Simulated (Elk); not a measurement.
## Density of states of Ir

```cif
data_structure
_symmetry_space_group_name_H-M 'P 1'
_symmetry_Int_Tables_number 1
_cell_length_a 2.7514
_cell_length_b 2.7514
_cell_length_c 4.4623
_cell_angle_alpha 90.000
_cell_angle_beta 90.000
_cell_angle_gamma 120.000
_cell_volume 29.25
loop_
_atom_site_label
_atom_site_type_symbol
_atom_site_fract_x
_atom_site_fract_y
_atom_site_fract_z
_atom_site_occupancy
Ir1 Ir 0.66667 0.33333 0.75000 1
Ir2 Ir 0.33333 0.66667 0.25000 1
```

The runs use the primitive cell with vectors (2.751, 0.000, 0.000), (-1.376, 2.383, 0.000), (0.000, 0.000, 4.462) Å, to which the k mesh refers.

The conventional cell has a = 2.751 Å, b = 2.751 Å, c = 4.462 Å, α = 90.00°, β = 90.00°, γ = 120.00°. Around Ir (atom 1) lie 12 Ir at 2.74 to 2.75 Å.

The cell is the one relaxed in the Materials Project (mp-2647032), not relaxed further here; entries there can be hypothetical.

Spin–orbit coupling is left out, though it moves levels of the heavy atoms by tenths of an eV or more.

These are results of Elk 11.2.3 with local patches, DFT, PBE, all-electron APW+lo, Dirac cores, scalar-relativistic bands, not measurements.

Settings: a Γ-centred 14×14×8 k mesh, Fermi–Dirac smearing of 0.0544 eV, R·Kmax = 8 on the mean sphere radius, lmax = 10, no spin polarisation; no run of a second program bears this one out, and levels, gaps and moments can depend on Elk's basis and start.

States per eV and cell, averaged over 0.4 eV, from -10.9 to 6.6 eV, with energies (bin centres) from the Fermi level; empty bins are left out. The partial columns, the largest 4 alone, are parts inside the muffin-tin spheres by angular momentum, or the part between the spheres (interstitial), summed over atoms of an element.

```csv
E (eV),total,Ir d,interstitial,Ir s,Ir p
-10.8,0.02,0.00,0.01,0.01,0.00
-10.4,0.07,0.00,0.04,0.04,0.00
-10.1,0.11,0.00,0.06,0.05,0.00
-9.7,0.15,0.00,0.07,0.07,0.01
-9.3,0.19,0.01,0.09,0.08,0.01
-8.9,0.24,0.01,0.12,0.10,0.01
-8.5,0.31,0.03,0.15,0.12,0.02
-8.1,0.44,0.07,0.20,0.15,0.03
-7.7,1.08,0.38,0.41,0.25,0.04
-7.4,1.72,0.76,0.60,0.30,0.06
-7.0,2.11,1.11,0.67,0.26,0.07
-6.6,2.32,1.37,0.68,0.18,0.07
-6.2,1.88,1.18,0.53,0.10,0.07
-5.8,2.15,1.41,0.57,0.07,0.10
-5.4,2.32,1.60,0.58,0.04,0.10
-5.0,2.81,1.92,0.69,0.04,0.14
-4.7,1.86,1.28,0.45,0.03,0.09
-4.3,2.32,1.70,0.48,0.03,0.10
-3.9,3.28,2.43,0.65,0.04,0.13
-3.5,3.14,2.33,0.60,0.05,0.14
-3.1,3.26,2.44,0.60,0.04,0.15
-2.7,2.97,2.21,0.55,0.03,0.16
-2.3,2.15,1.62,0.37,0.02,0.11
-2.0,1.74,1.35,0.28,0.01,0.08
-1.6,1.65,1.33,0.23,0.01,0.06
-1.2,1.56,1.30,0.19,0.01,0.05
-0.8,1.60,1.38,0.16,0.01,0.04
-0.4,1.83,1.62,0.16,0.01,0.03
0.0,2.48,2.24,0.18,0.02,0.03
0.4,3.29,3.03,0.20,0.02,0.03
0.7,3.06,2.82,0.17,0.02,0.03
1.1,1.21,1.05,0.09,0.03,0.03
1.5,0.63,0.47,0.08,0.03,0.04
1.9,0.60,0.41,0.09,0.03,0.05
2.3,0.60,0.39,0.10,0.04,0.06
2.7,0.57,0.35,0.11,0.04,0.07
3.1,0.53,0.30,0.11,0.05,0.07
3.4,0.52,0.27,0.12,0.05,0.07
3.8,0.50,0.24,0.12,0.06,0.07
4.2,0.48,0.22,0.12,0.06,0.08
4.6,0.54,0.22,0.14,0.08,0.09
5.0,0.57,0.22,0.15,0.09,0.09
5.4,0.49,0.17,0.14,0.08,0.09
5.8,0.40,0.13,0.11,0.07,0.07
6.1,0.30,0.09,0.08,0.07,0.04
6.5,0.23,0.06,0.06,0.07,0.02
```

Problem. Which of the resolved shells contributes most within 0.3 eV of the Fermi level?

Solution. Ir d, with 91 % of all states there; Ir p follows with 1 %.

Problem. Where is the centre of the filled Ir d states between -15 eV and the top of the filled states?

Solution. -3.66 eV from the Fermi level.

Time and hardware: the Elk run behind this (2 atoms in its input) took 2.8 min of wall time on one thread (processor not recorded).
